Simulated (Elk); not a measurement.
**Mn L2,3-edge absorption of MnS**

```xyz
2
Lattice="0.0000 2.8000 2.8000 2.8000 0.0000 2.8000 2.8000 2.8000 0.0000" Properties=species:S:1:pos:R:3 pbc="T T T"
Mn    0.0000    0.0000    0.0000
S     4.2000    4.2000    4.2000
```

Atom numbers follow the list: Mn1, S2.

The cell is COD entry 9008854, as deposited and not checked against the literature; nothing was relaxed.

Runs of this kind can end on a higher state of the open shell or of the magnetic order, so this needn't be the ground state of the method.

Method: DFT, PBE, all-electron APW+lo, Dirac cores, scalar-relativistic bands with second-variational spin-orbit coupling in Elk 11.2.3 with local patches.

Numerical set-up: a Γ-centred 9×9×9 k mesh, Fermi–Dirac smearing of 0.272 eV, R·Kmax = 8 on the mean sphere radius, lmax = 10, spin-polarised from start moments Mn1 up, magnetisation along z, ending with a spin moment of 4.60 μB in the cell; Elk's stock basis has no local orbital for empty d or f shells, so empty levels can lie too high; no run of a second program bears this one out, and levels, gaps and moments can depend on Elk's basis and start; second-variational spin–orbit splittings of p shells run somewhat low.

The Mn 2p shell is put among the bands by a local orbital, and Im ε is summed over dipole transitions between independent particles: no core hole and no many-body shifts, Lorentzian width 0.27 eV, then smoothed by a Gaussian of σ = 0.45 eV. The mean is that of the xx, yy and zz components. Energies count from the threshold (the core level to the lowest empty state), 619 eV on the Kohn–Sham scale; measured edges lie higher. Transitions from the deeper spin–orbit partner start 10.8 eV higher, and overlap the range shown. Heights depend on the basis, and the smearing of the occupations adds weight just under the threshold. Peak positions grow less certain, by 1 to 2 eV, past some 12 eV over an onset, and fine ripples come from the finite k mesh.

Where do the distinct peaks (prominence of 5 units or more within the range shown) of the orientation-averaged spectrum lie (height, with the largest as 100)?

1.7 eV (100), 12.4 eV (48).

Tabulate the spectrum, scaled to 100 at the maximum of the mean.


```
E − threshold (eV)  mean  E ∥ x  E ∥ y  E ∥ z
              -1.4     3      3      3      3
              -0.4    11     11     11     10
               0.5    47     49     49     43
               1.4    96     93     93    102
               2.4    85     85     85     84
               3.3    36     36     36     35
               4.3    13     13     13     13
               5.2    12     12     12     12
               6.1    14     14     14     14
               7.1    15     15     15     15
               8.0    12     12     12     13
               9.0    11     11     11     11
               9.9    11     11     11     11
              10.8    21     22     22     20
              11.8    43     44     44     40
              12.7    46     44     44     50
              13.7    28     28     28     28
              14.6    14     15     15     14
              15.5    14     14     14     14
              16.5    14     15     15     14
              17.4    13     13     13     13
```

Time and hardware: the Elk run behind this (2 atoms in its input) took 19 min of wall time on one thread (processor not recorded).
